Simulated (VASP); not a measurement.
Crystal: Be3N2.

```
CELL_PARAMETERS angstrom
2.84168 0.00000 0.00000
-1.42084 2.46097 0.00000
0.00000 0.00000 9.74684
ATOMIC_POSITIONS crystal
Be 0.33333 0.66667 0.07849
Be 0.66667 0.33333 0.57849
Be 0.66667 0.33333 0.92151
Be 0.33333 0.66667 0.42151
Be 0.00000 0.00000 0.25000
Be 0.00000 0.00000 0.75000
N 0.00000 0.00000 0.00000
N 0.00000 0.00000 0.50000
N 0.33333 0.66667 0.25000
N 0.66667 0.33333 0.75000
```

The cell comes from a database or a generator and needn't be the stable form of this composition.

```yaml
Program: VASP 6.6.1
Task: relaxation of cell and atoms
Functional: LDA
Potentials_or_basis: VASP PAW LDA potentials, release 64 (Be, N)
Cutoff: 600 eV
k_mesh: 9 × 9 × 2
Occupations: gaussian, width 0.02 eV
Spin: no spin polarisation
```

At the start: pressure -7.2 GPa; volume 6.82 Å³/atom.

Problem. Where does the relaxation end?

Solution. Over 6 steps the energy falls by 5.3 meV/atom and the volume is 6.59 Å³/atom (-3.3 %); space group P6_3/mmc (No. 194, to 0.05 Å).

The path:
| step | energy change (eV) | largest force (eV/Å) | pressure (GPa) | volume (Å³) |
| --- | --- | --- | --- | --- |
| 1 | 0.0000 | 0.0402 | -7.23 | 68.16 |
| 2 | -0.0464 | 0.0519 | 2.64 | 65.17 |
| 3 | -0.0523 | 0.0493 | 0.03 | 65.91 |
| 4 | -0.0529 | 0.0103 | 0.00 | 65.89 |
| 5 | -0.0529 | 0.0162 | 0.00 | 65.89 |
| 6 | -0.0529 | 0.0028 | 0.00 | 65.89 |

Final structure:
```cif
data_structure
_symmetry_space_group_name_H-M 'P 1'
_symmetry_Int_Tables_number 1
_cell_length_a 2.8128
_cell_length_b 2.8128
_cell_length_c 9.6164
_cell_angle_alpha 90.000
_cell_angle_beta 90.000
_cell_angle_gamma 120.000
_cell_volume 65.89
loop_
_atom_site_label
_atom_site_type_symbol
_atom_site_fract_x
_atom_site_fract_y
_atom_site_fract_z
_atom_site_occupancy
Be1 Be 0.33333 0.66667 0.07814 1
Be2 Be 0.66667 0.33333 0.57814 1
Be3 Be 0.66667 0.33333 0.92186 1
Be4 Be 0.33333 0.66667 0.42186 1
Be5 Be 0.00000 0.00000 0.25000 1
Be6 Be 0.00000 0.00000 0.75000 1
N1 N 0.00000 0.00000 0.00000 1
N2 N 0.00000 0.00000 0.50000 1
N3 N 0.33333 0.66667 0.25000 1
N4 N 0.66667 0.33333 0.75000 1
```

Cost: the LDA cell relaxation behind this (10 atoms in its input) needed 3.1 min of wall time on one MPI rank of Intel Xeon Platinum 8259CL (Skylake/Cascade Lake). Launch command: `mpirun -np 1 vasp_std > vasp.out`. The host was shared, so the time is rough.
